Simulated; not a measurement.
Write the native input for the program that does the following.

- Task: relaxation of cell and atoms
- Functional: PBE
- Potentials or basis: built-in PAW
- Cutoff: 420 eV (not typed: the program's choice for these potentials)
- k mesh: 10 × 10 × 6
- Occupations: fermi-dirac, width 0.05 eV
- Spin: no spin polarisation
- Target pressure: 10 GPa
- Target pressure (GPa): 10

The system is MoW.

```
W Mo
1.0
     1.57928   -2.23430    0.00000
     1.57928    2.23430    0.00000
     0.00000    0.00000    4.48659
W Mo
1 1
Direct
  0.50000 0.50000 0.50000
  0.00000 0.00000 0.00000
```

The cell comes from a database or a generator and needn't be the stable form of this composition.

These files were run (other wordings do the same):

input.yaml

```yaml
crystal:
  lattice:
    - [1.5792827, -2.23429939, 0.0]
    - [1.5792827, 2.23429939, 0.0]
    - [0.0, 0.0, 4.48659404]
  atoms:
    - { symbol: W, position: [0.5, 0.5, 0.5] }
    - { symbol: Mo, position: [0.0, 0.0, 0.0] }
hamiltonian:
  xc: pbe
  pseudopotentials: { kind: paw }
kpoints:
  mp_grid: { grid: [10, 10, 6] }
scf:
  occupations: { method: fermi_dirac, width: 0.05 }
output:
  forces: true
  stress: true
  eigenvalues: true
relax:
  f_tol: 0.01
  max_steps: 40
  cell: { stress_tol: 0.05, p_target: 10.0 }
```

Potentials or basis: built-in PAW.

Launch:

```bash
$ dft run input.yaml --threads 2 --pin off --max-ram 5632MiB --backend cpu --events-out ev --progress --plain --runs-dir out
```

Results of the run:

The relaxed volume is 15.45 Å³/atom. The relaxed cell is a = 2.717 Å, b = 2.717 Å, c = 4.437 Å, α = 90.00°, β = 90.00°, γ = 109.38°. The space group after relaxing (to 0.05 Å) is Cmmm (No. 65) and the energy change on relaxing (the enthalpy is what falls) is +14.4 meV/atom. The ionic steps are 6, the pressure after relaxing is 10.0 GPa and the band gap on the k mesh is none (metal or under the smearing width).

Caveat: the plane-wave basis is chosen anew once the cell has moved, so the energies of steps on either side of that aren't comparable.

Run time: 6.1 s on 2 threads of AMD EPYC 9R45 96-Core Processor (Zen 5) (shared host), peak memory 0.44 GiB.
